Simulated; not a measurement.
**Several inputs for Na6S2ClO8F**

Cell: an entry of the Crystallography Open Database (COD), atoms as given.

```cif
data_Na6S2ClO8F
_symmetry_space_group_name_H-M 'Fm-3m'
_symmetry_Int_Tables_number 225
_cell_length_a 10.0800
_cell_length_b 10.0800
_cell_length_c 10.0800
_cell_angle_alpha 90.000
_cell_angle_beta 90.000
_cell_angle_gamma 90.000
loop_
_atom_site_label
_atom_site_type_symbol
_atom_site_symmetry_multiplicity
_atom_site_Wyckoff_symbol
_atom_site_fract_x
_atom_site_fract_y
_atom_site_fract_z
Na Na 24 e 0.2260 0.5000 0.5000
S S 8 c 0.2500 0.2500 0.2500
Cl Cl 4 b 0.5000 0.5000 0.5000
O O 32 f 0.1640 0.1640 0.1640
F F 4 a 0.0000 0.0000 0.0000
```

One atom of each set is listed; the run and its k-mesh use a cell of 18 atoms with edges of 7.13, 7.13, 7.13 Å.

Reference run. All values are calculated (DFT, PBE, plane waves and PAW, scalar-relativistic, 420 eV cutoff, Γ-centred 4×4×4 k-points, Fermi–Dirac smearing 0.02 eV), not measured.

It gives V_zz (10²¹ V/m²) O 13.72 (η 0.00), Na -0.14 (η 0.00), among others. Each of these runs changes the input as listed (caps on SCF iterations aside):

A. hamiltonian.hubbard: not typed → {sites: [{species: Cl, l: p, u_eff: 40.0}]}
B. scf.convergence.dr2_threshold: not typed → 0.0

Question: Which of these changes matter for the gradients?

Answer: 

```tsv
run	O V_zz (η)	Na V_zz (η)	largest change of a gradient tensor, all atoms	note
A	13.73 (0.00)	-0.24 (0.00)	0.10	converged
B	–	–	–	refused: invalid value for `scf.convergence.dr2_threshold`: must be finite and > 0
```

Run A moves a gradient tensor by up to 0.10, on Na (V_zz from -0.14 to -0.24). Run A holds an enormous U, so its numbers aren't properties of the crystal. Run B holds an SCF threshold far outside the usual range.

On the reference run: The largest force is 0.3 eV/Å, so the atoms aren't at the calculated equilibrium and relaxing them would move these values.
